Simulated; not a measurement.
## Varying the input for MgCd

The reference input for the program (plane-wave DFT with PAW):

```yaml
crystal:
  lattice:
    - [5.0051, 0.0, 0.0]
    - [0.0, 3.2271, 0.0]
    - [0.0, 0.0, 5.277]
  atoms:
    - { symbol: Mg, position: [0.25, 0.5, 0.682] }
    - { symbol: Mg, position: [0.75, 0.5, 0.318] }
    - { symbol: Cd, position: [0.25, 0.0, 0.177] }
    - { symbol: Cd, position: [0.75, 0.0, 0.823] }
basis:
  ecutwfc: 420
kpoints:
  mp_grid: { grid: [4, 4, 4] }
hamiltonian:
  xc: pbe
scf:
  occupations: { method: gaussian, width: 0.1 }
output:
  forces: true
  stress: true
  eigenvalues: true
```

Command:

```bash
dft run input.yaml --threads 1 --pin off --max-ram 1331MiB --backend cpu --events-out ev --progress --plain --runs-dir out
```

The run converges in 6 SCF iterations on 27 irreducible k-points: pressure 0.43 GPa, largest force 0.147 eV/Å, no gap.

Settings here are deliberately varied, not converged. Each trial's input is given as a difference from the reference's; energies are extrapolated to zero smearing where there is one, and pressure is positive in compression. Charged cells sit in a uniform background, and their pressures hang on that convention.

Question: Trial 1 (volume scaled):

```diff
 crystal:
   lattice:
-    - [5.0051, 0.0, 0.0]
-    - [0.0, 3.2271, 0.0]
-    - [0.0, 0.0, 5.277]
+    - [5.6650284209, 0.0, 0.0]
+    - [0.0, 3.6525969945, 0.0]
+    - [0.0, 0.0, 5.9727787611]
+total_charge: -0.1
 basis:
-  ecutwfc: 420
+  ecutwfc: 180
 kpoints:
-  mp_grid: { grid: [4, 4, 4] }
+  mp_grid: { grid: [1, 1, 1] }
 hamiltonian:
-  xc: pbe
+  xc: pbesol
+  dispersion: d3bj
 scf:
+  max_iter: 20
```

How does this run end?

Answer: The run converges in 9 SCF iterations on 1 irreducible k-point: pressure -11.47 GPa (with the neutralising background of the charged cell) (unreliable at so low a cutoff), largest force 0.427 eV/Å (unreliable too), no gap. It warns that the cutoff lies under the recommended one, 420 eV for these potentials.

Question: Trial 2:

```diff
 hamiltonian:
+  dispersion: d4
```

What happens?

Answer: The run converges in 6 SCF iterations on 27 irreducible k-points: pressure -1.15 GPa, largest force 0.156 eV/Å, no gap.

Question: Trial 3:

```diff
 crystal:
   lattice:
-    - [5.0051, 0.0, 0.0]
-    - [0.0, 3.2271, 0.0]
-    - [0.0, 0.0, 5.277]
+    - [5.4904010551, 0.0, 0.0]
+    - [0.0, 3.5400038451, 0.0]
+    - [0.0, 0.0, 5.7886648354]
+total_charge: 63
 kpoints:
-  mp_grid: { grid: [4, 4, 4] }
+  mp_grid: { grid: [1, 1, 1] }
 hamiltonian:
-  xc: pbe
+  xc: blyp
 scf:
+  max_iter: 80
+  convergence: { dr2_threshold: "1e-5 eV" }
```

What does the program give?

Answer: The program refuses the input:

```text
Error: inconsistent input (total_charge): 63 leaves -3.000 electrons of the 60 valence electrons — a charged cell must keep at least one electron
```

Next try, with these keys changed back:

```diff
-total_charge: 63
```

The run converges in 6 SCF iterations on 1 irreducible k-point: pressure -11.77 GPa, largest force 0.868 eV/Å. It warns that the SCF threshold is loose for the forces; that the SCF threshold is loose for the stress. Forces of BLYP on these PAW sets can be off by 10 %.

Question: Trial 4:

```diff
 hamiltonian:
+  hubbard:
+    sites: [{ species: Cd, l: d, u: 6.7, j: 0.52 }]
+    projectors: atomic
+  dispersion: d4
```

How does this run end?

Answer: The run converges in 8 SCF iterations on 27 irreducible k-points: pressure -0.79 GPa, largest force 0.172 eV/Å, no gap. It warns that the count of filled bands differs between k-points. Under a U the state reached may not be the lowest.

Question: Trial 5:

```diff
 scf:
-  occupations: { method: gaussian, width: 0.1 }
+  occupations: { method: tetrahedron_uncorrected }
```

What happens?

Answer: The run converges in 6 SCF iterations on 27 irreducible k-points: energy 66.6 meV per atom above the reference, pressure 0.62 GPa, largest force 0.081 eV/Å, no gap. It warns that the printed bands weren't solved further after the SCF.

Wall time of the runs with 4 atoms in the input, where recorded: PBEsol+D3(BJ) single point, 1.2 s; BLYP single point, 1.5 s; PBE+D4 single point, 5.9 s; PBE single point (2 runs), 5.6 to 6.2 s each; PBE+D4+U single point, 9 s. They ran on one thread (processor not recorded). This isn't a like-for-like benchmark. The program was a development build.
